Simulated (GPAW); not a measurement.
CoPd3:

```
Pd Co
1.0
     3.85037    0.00000    0.00000
     0.00000    3.85037    0.00000
     0.00000    0.00000    3.85037
Pd Co
3 1
Direct
  0.50000 0.50000 0.00000
  0.50000 0.00000 0.50000
  0.00000 0.50000 0.50000
  0.00000 0.00000 0.00000
```

The cell comes from a database or a generator and needn't be the stable form of this composition.

Base run:

```yaml
Program: GPAW 26.7.0
Functional: PBEsol
Potentials_or_basis: PAW data sets generated in the run's folder for this functional
Cutoff: 600 eV
Basis: pw
k_mesh: 7 × 7 × 7
Occupations: fermi-dirac, width 0.05 eV
Spin: collinear spin, ferromagnetic start
Starting_moments: "[0.0, 0.0, 0.0, 2.0] μB"
```

Its results: pressure -7.3 GPa; net moment 3.02 μB per cell; site moments Pd +0.35; Co +2.02 μB.

Question: The run is repeated on the same cell with these changes: k mesh from 7 × 7 × 7 to 6 × 6 × 6. What comes out?

Answer: Pressure -7.2 GPa; net moment 2.76 μB per cell; site moments Pd +0.28; Co +1.96 μB.

Wall-clock times with 4 atoms in the input: PBEsol single point, 2.1 min; PBEsol band structure, 5.4 min. They ran on one thread of Arm Neoverse V2. This isn't a like-for-like benchmark. The hosts were shared with other jobs.
